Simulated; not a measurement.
# YTe3: tuning --kpoint-batch

Input of the first run (--kpoint-batch 1); the others differ in this setting and in those tied to it:

input.yaml

```yaml
crystal:
  lattice:
    - [2.16861712, -13.18147846, 0.0]
    - [2.16861712, 13.18147846, 0.0]
    - [0.0, 0.0, 4.33836631]
  atoms:
    - { symbol: Te, position: [0.70681962, 0.29318038, 0.75] }
    - { symbol: Te, position: [0.29318038, 0.70681962, 0.25] }
    - { symbol: Te, position: [0.42438012, 0.57561988, 0.75] }
    - { symbol: Te, position: [0.57561988, 0.42438012, 0.25] }
    - { symbol: Te, position: [0.07562303, 0.92437697, 0.75] }
    - { symbol: Te, position: [0.92437697, 0.07562303, 0.25] }
    - { symbol: "Y", position: [0.82838044, 0.17161956, 0.75] }
    - { symbol: "Y", position: [0.17161956, 0.82838044, 0.25] }
hamiltonian:
  xc: pbe
  pseudopotentials: { kind: paw }
kpoints:
  mp_grid: { grid: [5, 5, 5] }
scf:
  occupations: { method: fermi_dirac, width: 0.1 }
output:
  forces: true
  stress: true
  eigenvalues: true
```

Potentials or basis: built-in PAW.

Run with:

```bash
$ dft run input.yaml --threads 4 --pin off --max-ram 65536MiB --backend cpu --events-out ev --progress --plain --runs-dir out --kpoint-batch 1
```

The cell comes from a database or a generator and needn't be the stable form of this composition.

Hardware: 4 threads of Arm Neoverse N1.

```tsv
--kpoint-batch	energy less the last converged row (meV/atom)	SCF cycles	wall time (s)	peak memory (GiB)
1	0.00	8	12	0.89
2	0.00	8	20	1.4
4	0.00	8	21	2
8	0.00	8	20	2.7
```

Fastest here: 1 (12 s); slowest of those that converged: 4 (21 s). These are single runs, one after another on one machine, so differences under about a fifth mean little.

The run has no spin-orbit coupling, so splittings on Te are missing.
